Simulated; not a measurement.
Bi: the effect of target pressure

Crystal: Bi.

```
Bi
1.0
     3.48860   -3.13258    0.00000
     3.48860    3.13258    0.00000
    -1.26023    0.00000    3.11355
Bi
2
Direct
  0.75306 0.75306 0.85738
  0.24694 0.24694 0.14262
```

This isn't the form of Bi at room conditions, which is rhombohedral.

Alike in all runs:

```yaml
Program: an electronic-structure code
Task: relaxation of cell and atoms
Functional: PBEsol
Potentials_or_basis: built-in PAW
Cutoff: "420 eV (not typed: the program's choice for these potentials)"
k_mesh: 6 × 6 × 9
Occupations: fermi-dirac, width 0.05 eV
Spin: no spin polarisation
```

Each run relaxes the cell or the atoms first.

| target pressure | relaxed volume (Å³/atom) |
| --- | --- |
| 0 GPa | 32.31 |
| 2 GPa | 31.21 |
| 5 GPa | 29.83 |
| 10 GPa | 28.01 |
| 20 GPa | 25.33 |
| 30 GPa | ? |

Question: What does the run with target pressure 30 GPa give?

Answer: Relaxed volume 23.03 Å³/atom.

Worked out: In Murnaghan's law V^(-B') rises as a straight line in P. The other rows fit best with B' = 3.0, V0 = 32.30 Å³/atom and B0 = 56 GPa, which gives 23.46 Å³/atom at 30 GPa, against the run's 23.03.

Caveats: the plane-wave basis is chosen anew once the cell has moved, so the energies of steps on either side of that aren't comparable; the PAW data sets come from PBE, with cores solved anew for the run's functional, which leaves a small shift of forces and pressure; the volume moved by over 15 % (some runs).

Timing: 6 timed runs behind this (PBEsol cell relaxation; inputs of 2 atoms) needed 30 to 74 s of wall time each (median 40 s), on 2 threads of Arm Neoverse V2. Launch command: `dft run input.yaml --threads 2 --pin off --max-ram 5632MiB --backend cpu --events-out ev --progress --plain --runs-dir out`. The hosts were shared, so the times are rough. The program was a development build.
